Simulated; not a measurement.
The system is RbH.

```
CELL_PARAMETERS angstrom
0.00000 3.01850 3.01850
3.01850 0.00000 3.01850
3.01850 3.01850 0.00000
ATOMIC_POSITIONS crystal
Rb 0.00000 0.00000 0.00000
H 0.50000 0.50000 0.50000
```

Base run:

| Property | Result |
| --- | --- |
| Program | unnamed code |
| Functional | HSE06 |
| Potentials or basis | all-electron PAW datasets made for the crystal |
| Cutoff | 220 eV (chosen from the basis error) |
| k mesh | 6 × 6 × 6 |
| Occupations | fermi-dirac, width 0.05 eV |
| Spin | no spin polarisation |

Its results: band gap on the k mesh 3.91 eV, direct; pressure -0.1 GPa.

Problem. The run is repeated on the same cell with these changes: functional from HSE06 to PBE0. What comes out?

Solution. Band gap on the k mesh 4.63 eV, direct; pressure -0.1 GPa.

A k mesh can miss the band edges.

Timing: of two timed runs behind this (inputs of 2 atoms), the shorter took 37 s of wall time and the longer 41 s, on one thread of AMD EPYC 7R43 (Zen 3). The hosts were shared, so the times are rough. The program was a development build.
